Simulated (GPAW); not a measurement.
# TiC: relaxation of cell and atoms with PBE+D3(BJ)

Crystal: TiC.

```
Ti C
1.0
     0.00000    2.16572    2.16572
     2.16572    0.00000    2.16572
     2.16572    2.16572    0.00000
Ti C
1 1
Direct
  0.00000 0.00000 0.00000
  0.50000 0.50000 0.50000
```

The cell is a database's computed one.

```
Program             : GPAW 26.7.0
Task                : relaxation of cell and atoms
Functional          : PBE
Dispersion          : D3(BJ)
Potentials or basis : GPAW PAW data sets (gpaw-data 1.2.1)
Cutoff              : 800 eV
Basis               : pw
k mesh              : 11 × 11 × 11
Occupations         : fermi-dirac, width 0.05 eV
Spin                : no spin polarisation
Maxiter             : 150
Optimizer           : BFGS
Fmax                : 0.02 eV/Å
Max steps           : 40
Convergence         : density=1e-05 forces=0.0001
```

| Quantity | Value |
| --- | --- |
| Relaxed volume | 9.90 Å³/atom |
| Relaxed cell | a = 3.037 Å, b = 3.037 Å, c = 3.037 Å, α = 60.00°, β = 60.00°, γ = 60.00° |
| Space group after relaxing (to 0.05 Å) | Fm-3m (No. 225) |
| Energy gained by relaxing | 4.2 meV/atom |
| Ionic steps | 3 |
| Pressure after relaxing | 0.1 GPa |
| Band gap on the k mesh | none (metal or under the smearing width) |
| Dispersion energy per atom | -0.457 eV |

The path:
```csv
step,energy change (eV),largest force (eV/Å),pressure (GPa),volume (Å³)
1,0.0000,0.0000,-6.34,20.32
2,-0.0052,0.0000,-4.23,20.14
3,-0.0084,0.0000,0.11,19.81
```

Final structure:
```
Ti C
1.0
     0.00000    2.14747    2.14747
     2.14747    0.00000    2.14747
     2.14747    2.14747    0.00000
Ti C
1 1
Cartesian
  0.0000 0.0000 0.0000
  2.1475 2.1475 2.1475
```

Levels at points of the mesh, in eV from the Fermi level:
```
           k point  band 5  band 6  band 7  band 8  band 9  band 10  band 11  band 12
(0.00, 0.00, 0.00)  -12.57    0.65    0.65    0.65    1.64     1.64     1.64     1.72
```

Run time: 45 s on 1 thread of Arm Neoverse V2, on a shared host, peak memory 0.22 GiB.

Caveat: the real-space grid changes only in steps as the cell moves; pairwise dispersion overbinds metals, which lowers pressure and volume.
